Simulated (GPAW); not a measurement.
# SnIr (P6_3/mmc) in GPAW: phonons with PBE

Aim: the phonons of SnIr with PBE.

Program: GPAW 26.7.0. These are calculated values, not measurements. Logs are shortened: lines on timing, memory, paths and dates and some standing lists are left out, and cuts for length are marked. The log counts tension as positive stress, the text compression.

## Step 1: The crystal as given

The structure is hexagonal, space group P6_3/mmc (No. 194). The conventional cell has a = 3.980 Å, b = 3.980 Å, c = 5.556 Å, α = 90.00°, β = 90.00°, γ = 120.00°. Ir (site symmetry -3m) is surrounded by 6 Sn at 2.69 Å and 2 Ir at 2.78 Å. Around Sn (site symmetry -6m2) lie 6 Ir at 2.69 Å.

## Step 2: Phonons, PBE

Input file run.py:

```python
import json
import numpy as np
from ase import Atoms
from ase.constraints import FixSymmetry
from ase.filters import FrechetCellFilter
from ase.io import read, write
from ase.optimize import BFGS
from phonopy import Phonopy
from phonopy.structure.atoms import PhonopyAtoms
from gpaw import GPAW, PW

atoms = read('POSCAR')

calc = GPAW(mode=PW(600),
            xc='PBE',
            kpts={'size': (6, 6, 4), 'gamma': True},
            occupations={'name': 'fermi-dirac', 'width': 0.05},
            nbands=48,
            convergence={'density': 1e-06, 'eigenstates': 1e-09},
            maxiter=150,
            txt='gpaw.txt')
atoms.calc = calc
atoms.set_constraint(FixSymmetry(atoms))
BFGS(FrechetCellFilter(atoms), trajectory='relax.traj', logfile='-').run(fmax=0.005, steps=40)
atoms.set_constraint()
energy = atoms.get_potential_energy()
forces = atoms.get_forces()
stress = atoms.get_stress()
calc.write('gs.gpw')
write('result.traj', atoms)
print('Cell:', atoms.cell.cellpar().round(4))
print(atoms.get_scaled_positions().round(5))

def force_constants(scale):
    unit = PhonopyAtoms(symbols=atoms.get_chemical_symbols(), cell=atoms.cell[:] * scale**(1 / 3),
                        scaled_positions=atoms.get_scaled_positions())
    ph = Phonopy(unit, supercell_matrix=np.diag([1, 1, 1]), primitive_matrix=np.eye(3), symprec=1e-4)
    ph.generate_displacements(distance=0.03)
    forces = []
    for i, sc in enumerate(ph.supercells_with_displacements):
        a = Atoms(sc.symbols, cell=sc.cell, scaled_positions=sc.scaled_positions, pbc=True)
        c = GPAW(mode=PW(510),
                 xc='PBE',
                 kpts={'size': (6, 6, 4), 'gamma': True},
                 occupations={'name': 'fermi-dirac', 'width': 0.05},
                 nbands=48,
                 convergence={'density': 1e-06, 'eigenstates': 1e-09},
                 maxiter=150,
                 txt=f'disp-{scale:.3f}-{i:02d}.txt')
        a.calc = c
        f = a.get_forces()
        forces.append(f - f.mean(axis=0))
        print(f'displacement {i}: drift', f.mean(axis=0).round(5), flush=True)
    ph.forces = forces
    ph.produce_force_constants()
    ph.symmetrize_force_constants()
    return ph

qpoints = [[0.0, 0.0, 0.0]]
results = {}
for scale in [1.0]:
    ph = force_constants(scale)
    ph.run_qpoints(qpoints)
    nu = ph.qpoints.frequencies * 33.35641  # THz to cm^-1
    results[f'{scale:.3f}'] = nu.tolist()
    for qp, f in zip(qpoints, nu):
        print(scale, np.round(qp, 4), f.round(2))
json.dump(results, open('phonons.json', 'w'))
```

Input file POSCAR:

```
SnIr
1.0
    3.9800000000      0.0000000000      0.0000000000
   -1.9900000000      3.4467811071      0.0000000000
    0.0000000000      0.0000000000      5.5560000000
Ir Sn
2 2
Direct
    0.0000000000      0.0000000000      0.5000000000
    0.0000000000      0.0000000000      0.0000000000
    0.6666666667      0.3333333333      0.7500000000
    0.3333333333      0.6666666667      0.2500000000
```

Potentials or basis: GPAW PAW data sets (gpaw-data 1.2.1), pw.

The run is started by

```sh
OMP_NUM_THREADS=1 python run.py
```

gpaw.txt:

```text
__  _  _
 | _ |_)|_||  |
 |__||  | ||/\| - 26.7.0

Input parameters:
  mode=PW(ecut=600.0),
  convergence={'density': 1e-06, 'eigenstates': 1e-09},
  kpts=MonkhorstPack(size=(6, 6, 4), gamma=True),
  maxiter=150,
  nbands=48,
  occupations=Occupations(name='fermi-dirac', width=0.05),
  xc=XC(name='PBE')

Diagonalizing LCAO Hamiltonian
Converting LCAO to pw mode

             Sn

       IrSn

       Ir

Atoms  # Å, Bohr magnetons
|   | symbol |        x |        y |        z |    initial magnetic moments |
|---|--------|----------|----------|----------|-----------------------------|
| 0 |     Ir | 0.000000 | 0.000000 | 2.778000 | ( 0.0000,  0.0000,  0.0000) |
| 1 |     Ir | 0.000000 | 0.000000 | 0.000000 | ( 0.0000,  0.0000,  0.0000) |
| 2 |     Sn | 1.990000 | 1.148927 | 4.167000 | ( 0.0000,  0.0000,  0.0000) |
| 3 |     Sn | 0.000000 | 2.297854 | 1.389000 | ( 0.0000,  0.0000,  0.0000) |

Unit cell  # Å
| periodic |         x |        y |        z |  lengths |     angles |
|----------|-----------|----------|----------|----------|------------|
|      yes |  3.980000 | 0.000000 | 0.000000 | 3.980000 |  90.000000 |
|      yes | -1.990000 | 3.446781 | 0.000000 | 3.980000 |  90.000000 |
|      yes |  0.000000 | 0.000000 | 5.556000 | 5.556000 | 120.000000 |
[... 212 lines left out ...]
Stress tensor  # eV/Ang^3
|         x |         y |         z |
|-----------|-----------|-----------|
| -0.037974 |  0.000000 |  0.000000 |
|  0.000000 | -0.037974 | -0.000000 |
|  0.000000 | -0.000000 | -0.054846 |

Forces  # eV/Ang
|       x |        y |        z |
|---------|----------|----------|
| 0.00000 |  0.00000 |  0.00000 |  # Ir   0
| 0.00000 |  0.00000 |  0.00000 |  # Ir   1
| 0.00000 | -0.00000 |  0.00001 |  # Sn   2
| 0.00000 |  0.00000 | -0.00001 |  # Sn   3

Interpolating wave functions to new cell

             Sn

       IrSn

       Ir

Atoms  # Å, Bohr magnetons
|   | symbol |         x |        y |        z |    initial magnetic moments |
|---|--------|-----------|----------|----------|-----------------------------|
| 0 |     Ir | -0.000000 | 0.000000 | 2.788388 | ( 0.0000,  0.0000,  0.0000) |
| 1 |     Ir |  0.000000 | 0.000000 | 0.000000 | ( 0.0000,  0.0000,  0.0000) |
| 2 |     Sn |  1.995149 | 1.151900 | 4.182582 | ( 0.0000,  0.0000,  0.0000) |
| 3 |     Sn |  0.000000 | 2.303800 | 1.394194 | ( 0.0000,  0.0000,  0.0000) |

Unit cell  # Å
| periodic |         x |        y |         z |  lengths |     angles |
|----------|-----------|----------|-----------|----------|------------|
|      yes |  3.990298 | 0.000000 |  0.000000 | 3.990298 |  90.000000 |
|      yes | -1.995149 | 3.455700 | -0.000000 | 3.990298 |  90.000000 |
|      yes | -0.000000 | 0.000000 |  5.576776 | 5.576776 | 120.000000 |

Number of symmetries: 12
Symmetry operations  # r_c * U_cc + t_c -> r_c
|    | kind |            matrix            |
|----|------|------------------------------|
|  0 |  σ   |  1, 1, 0,  0,-1, 0,  0, 0, 1 |
|  1 |  S6  |  1, 1, 0, -1, 0, 0,  0, 0,-1 |
|  2 |  E   |  1, 0, 0,  0, 1, 0,  0, 0, 1 |
|  3 |  C2  |  1, 0, 0, -1,-1, 0,  0, 0,-1 |
|  4 |  C2  |  0, 1, 0,  1, 0, 0,  0, 0,-1 |
|  5 |  C3  |  0, 1, 0, -1,-1, 0,  0, 0, 1 |
|  6 |  S6  |  0,-1, 0,  1, 1, 0,  0, 0,-1 |
|  7 |  σ   |  0,-1, 0, -1, 0, 0,  0, 0, 1 |
|  8 |  σ   | -1, 0, 0,  1, 1, 0,  0, 0, 1 |
|  9 |  i   | -1, 0, 0,  0,-1, 0,  0, 0,-1 |
| 10 |  C3  | -1,-1, 0,  1, 0, 0,  0, 0, 1 |
| 11 |  C2  | -1,-1, 0,  0, 1, 0,  0, 0,-1 |
[... 216 lines left out ...]
Atoms  # Å, Bohr magnetons
|   | symbol |         x |        y |        z |    initial magnetic moments |
|---|--------|-----------|----------|----------|-----------------------------|
| 0 |     Ir | -0.000000 | 0.000000 | 2.823033 | ( 0.0000,  0.0000,  0.0000) |
| 1 |     Ir |  0.000000 | 0.000000 | 0.000000 | ( 0.0000,  0.0000,  0.0000) |
| 2 |     Sn |  2.011943 | 1.161596 | 4.234549 | ( 0.0000,  0.0000,  0.0000) |
| 3 |     Sn |  0.000000 | 2.323192 | 1.411516 | ( 0.0000,  0.0000,  0.0000) |

Unit cell  # Å
| periodic |         x |         y |         z |  lengths |     angles |
|----------|-----------|-----------|-----------|----------|------------|
|      yes |  4.023887 | -0.000000 |  0.000000 | 4.023887 |  90.000000 |
|      yes | -2.011943 |  3.484788 | -0.000000 | 4.023887 |  90.000000 |
|      yes | -0.000000 |  0.000000 |  5.646066 | 5.646066 | 120.000000 |

Number of symmetries: 12
Symmetry operations  # r_c * U_cc + t_c -> r_c
|    | kind |            matrix            |
|----|------|------------------------------|
|  0 |  σ   |  1, 1, 0,  0,-1, 0,  0, 0, 1 |
|  1 |  S6  |  1, 1, 0, -1, 0, 0,  0, 0,-1 |
|  2 |  E   |  1, 0, 0,  0, 1, 0,  0, 0, 1 |
|  3 |  C2  |  1, 0, 0, -1,-1, 0,  0, 0,-1 |
|  4 |  C2  |  0, 1, 0,  1, 0, 0,  0, 0,-1 |
|  5 |  C3  |  0, 1, 0, -1,-1, 0,  0, 0, 1 |
|  6 |  S6  |  0,-1, 0,  1, 1, 0,  0, 0,-1 |
|  7 |  σ   |  0,-1, 0, -1, 0, 0,  0, 0, 1 |
|  8 |  σ   | -1, 0, 0,  1, 1, 0,  0, 0, 1 |
|  9 |  i   | -1, 0, 0,  0,-1, 0,  0, 0,-1 |
| 10 |  C3  | -1,-1, 0,  1, 0, 0,  0, 0, 1 |
| 11 |  C2  | -1,-1, 0,  0, 1, 0,  0, 0,-1 |
[... 432 lines left out ...]
|         34 |        16.456 |     0.000 |
|         35 |        16.964 |     0.000 |
|        ... |               |           |
|         47 |        24.674 |     0.000 |

No gap
No difference between direct/indirect transitions

Stress tensor  # eV/Ang^3
|        x |         y |         z |
|----------|-----------|-----------|
| 0.001018 |  0.000000 |  0.000000 |
| 0.000000 |  0.001018 | -0.000000 |
| 0.000000 | -0.000000 | -0.001600 |

Forces  # eV/Ang
|        x |       y |        z |
|----------|---------|----------|
|  0.00000 | 0.00000 |  0.00000 |  # Ir   0
|  0.00000 | 0.00000 |  0.00000 |  # Ir   1
|  0.00000 | 0.00000 | -0.00001 |  # Sn   2
| -0.00000 | 0.00000 |  0.00001 |  # Sn   3

Interpolating wave functions to new cell

             Sn

       IrSn
[... 167 lines left out ...]
SCF iterations
|iter     | |      energy | eigst |  dens |
|---------|-|-------------|-------|-------|
|iter:   1| |  -27.767807 | -4.31 |       |
|iter:   2| |  -27.767806 | -6.84 | -3.79 |
|iter:   3| |  -27.767804c| -6.88 | -3.83 |
|iter:   4| |  -27.767804c| -7.57 | -4.34 |
|iter:   5| |  -27.767805c| -8.40 | -4.78 |
|iter:   6| |  -27.767805c| -8.87 | -5.14 |
|iter:   7| |  -27.767805c| -9.36c| -5.72 |
|iter:   8| |  -27.767805c| -9.56c| -5.85 |
|iter:   9| |  -27.767805c|-10.21c| -6.53c|

Converged in 9 steps
Energy contributions relative to reference atoms: (reference = -1304991.085285)

Energy contributions:
  Kinetic:          24.083859
  Coulomb:         -19.837442
  Zero:             -0.593815
  External:          0.000000
  Xc:              -31.413152
  Entropy:          -0.014510
  Spinorbit:         0.000000
  ----------------------------
  Free energy:     -27.775060
  Extrapolated:    -27.767805
[... 14 lines left out ...]
|         25 |         7.703 |     2.000 |
[... 8 lines left out ...]
|         34 |        16.453 |     0.000 |
|         35 |        16.961 |     0.000 |
|        ... |               |           |
|         47 |        24.668 |     0.000 |

No gap
No difference between direct/indirect transitions

Stress tensor  # eV/Ang^3
|        x |
[... cut ...]
 Using partial waves for Ir as LCAO basis

  Sn:
    name:    Tin
    Z:       50.0
    valence: 14
    core:    36
    charge:  0.0  # [|e|]
    compensation charges:
      type: gauss
      rc: 0.38  # [Å]
      lmax: 2
    cutoffs:
      filter: 2.23  # [Å]
      core: 2.35  # [Å]
    projectors
    | kind |    occ | energy [eV] | rcut [Å] |
    |------|--------|-------------|----------|
    |   5s |  2.000 |     -10.538 |    1.201 |
    |   5p |  2.000 |      -3.696 |    1.270 |
    |   4d | 10.000 |     -25.845 |    1.185 |
    |    s |        |      16.674 |    1.201 |
[... 40 lines left out ...]
SCF iterations
|iter     | |      energy | eigst |  dens |
|---------|-|-------------|-------|-------|
|iter:   1| |  -27.767986 | -3.05 |       |
|iter:   2| |  -27.767983 | -5.58 | -3.40 |
|iter:   3| |  -27.767920c| -5.62 | -3.43 |
|iter:   4| |  -27.767915c| -6.43 | -3.90 |
|iter:   5| |  -27.767915c| -6.99 | -4.03 |
|iter:   6| |  -27.767915c| -7.92 | -4.42 |
|iter:   7| |  -27.767915c| -8.83 | -5.28 |
|iter:   8| |  -27.767915c| -9.28c| -5.10 |
|iter:   9| |  -27.767915c| -9.30c| -5.78 |
|iter:  10| |  -27.767915c|-10.07c| -6.52c|

Converged in 10 steps
Energy contributions relative to reference atoms: (reference = -1304991.085285)

Energy contributions:
  Kinetic:          23.957278
  Coulomb:         -19.727002
  Zero:             -0.593827
  External:          0.000000
  Xc:              -31.397110
  Entropy:          -0.014510
  Spinorbit:         0.000000
  ----------------------------
  Free energy:     -27.775170
  Extrapolated:    -27.767915
[... 23 lines left out ...]
|         34 |        16.454 |     0.000 |
|         35 |        16.960 |     0.000 |
|        ... |               |           |
|         47 |        24.659 |     0.000 |

No gap
No difference between direct/indirect transitions

Stress tensor  # eV/Ang^3
|        x |         y |         z |
|----------|-----------|-----------|
| 0.001095 |  0.000000 |  0.000000 |
| 0.000000 |  0.001095 | -0.000000 |
| 0.000000 | -0.000000 |  0.000137 |

Forces  # eV/Ang
|        x |        y |        z |
|----------|----------|----------|
|  0.00000 | -0.00000 |  0.00000 |  # Ir   0
| -0.00000 |  0.00000 |  0.00000 |  # Ir   1
|  0.00000 |  0.00000 |  0.00000 |  # Sn   2
|  0.00000 |  0.00000 | -0.00000 |  # Sn   3
[... 231 lines left out ...]
Stress tensor  # eV/Ang^3
|        x |        y |        z |
|----------|----------|----------|
| 0.000574 | 0.000000 | 0.000000 |
| 0.000000 | 0.000574 | 0.000000 |
| 0.000000 | 0.000000 | 0.000428 |

Forces  # eV/Ang
|        x |       y |        z |
|----------|---------|----------|
|  0.00000 | 0.00000 |  0.00000 |  # Ir   0
| -0.00000 | 0.00000 |  0.00000 |  # Ir   1
|  0.00000 | 0.00000 | -0.00000 |  # Sn   2
| -0.00000 | 0.00000 |  0.00000 |  # Sn   3

Interpolating wave functions to new cell

             Sn

       IrSn
[... 216 lines left out ...]
|         34 |        16.478 |     0.000 |
|         35 |        16.977 |     0.000 |
|        ... |               |           |
|         47 |        24.677 |     0.000 |

No gap
No difference between direct/indirect transitions

Stress tensor  # eV/Ang^3
|         x |         y |        z |
|-----------|-----------|----------|
|  0.000100 | -0.000000 | 0.000000 |
| -0.000000 |  0.000100 | 0.000000 |
|  0.000000 |  0.000000 | 0.000177 |

Forces  # eV/Ang
|        x |        y |        z |
|----------|----------|----------|
| -0.00000 |  0.00000 |  0.00000 |  # Ir   0
|  0.00000 |  0.00000 |  0.00000 |  # Ir   1
|  0.00000 | -0.00000 | -0.00005 |  # Sn   2
|  0.00000 |  0.00000 |  0.00005 |  # Sn   3

# Writing to gs.gpw (mode='')
```

Wall time 11 min (1 thread of AMD EPYC 7R43 (Zen 3), shared host); peak memory 0.46 GiB.

Results:

* Free energy: -27.7752 eV
* Relaxed volume: 19.82 Å³/atom
* Relaxed cell: a = 4.021 Å, b = 4.021 Å, c = 5.661 Å, α = 90.00°, β = 90.00°, γ = 120.00°
* Space group after relaxing (to 0.05 Å): P6_3/mmc (No. 194)
* Pressure after relaxing: 0.0 GPa
* Band gap on the k mesh: none (metal or under the smearing width)
* Highest phonon frequency at Γ: 168 cm⁻¹

Final structure:
```xyz
4
Lattice="4.0215 0.0000 0.0000 -2.0107 3.4827 0.0000 0.0000 0.0000 5.6606" Properties=species:S:1:pos:R:3 pbc="T T T"
Ir    0.0000    0.0000    2.8303
Ir    0.0000    0.0000    0.0000
Sn    2.0107    1.1609    4.2454
Sn    0.0000    2.3218    1.4151
```

Phonon frequencies in cm⁻¹ (negative: imaginary):
```
              q point                              frequencies
(0.000, 0.000, 0.000)  0 0 0 99 99 134 151 151 151 166 166 168
```

Caveat: the cutoff is short for stress and forces, so pressures can be off by a GPa or more.
